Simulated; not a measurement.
Space group P4/nmm:1 (No. 129). a = 2.907 Å, b = 2.907 Å, c = 9.089 Å, α = 90.00°, β = 90.00°, γ = 90.00°
| atom | site | symmetry | x | y | z |
| --- | --- | --- | --- | --- | --- |
| Ti | 2c | 4mm | 0.0000 | 0.5000 | 0.6076 |
| Cd | 2c | 4mm | 0.0000 | 0.5000 | 0.1354 |

Equation of state of this TiCd structure (not necessarily the ground state), with shape and atoms relaxed at each volume where symmetry leaves them free. It has no gap at any of these volumes. These are results of an electronic-structure code, DFT PBE, scalar-relativistic, plane waves, PAW, not measurements.

Settings: cutoff 420 eV, Γ-centred mesh 14×14×6 on the computed 4-atom cell, Gaussian smearing of 0.10 eV; no spin polarisation.

```tsv
V (Å³/atom)	E − E(largest V) (meV/atom)	P (GPa)
16.897	51.45	14.18
17.473	8.93	9.63
18.049	-18.65	5.82
18.625	-33.75	2.66
19.201	-38.48	0.01
19.777	-34.61	-2.18
20.353	-23.62	-3.98
21.121	0.00	-5.87
```

Task: Fit a third-order Birch–Murnaghan equation to E(V).

Result: V0 = 19.21 Å³/atom, B0 = 79 GPa, B0' = 5.2.

Time and hardware: 8 of the runs behind this (inputs of 4 atoms) took 74 s to 2 min of wall time each (median 94 s), on one thread of Arm Neoverse V2 (where recorded). Some hosts were shared, so the times are rough. The program was a development build.
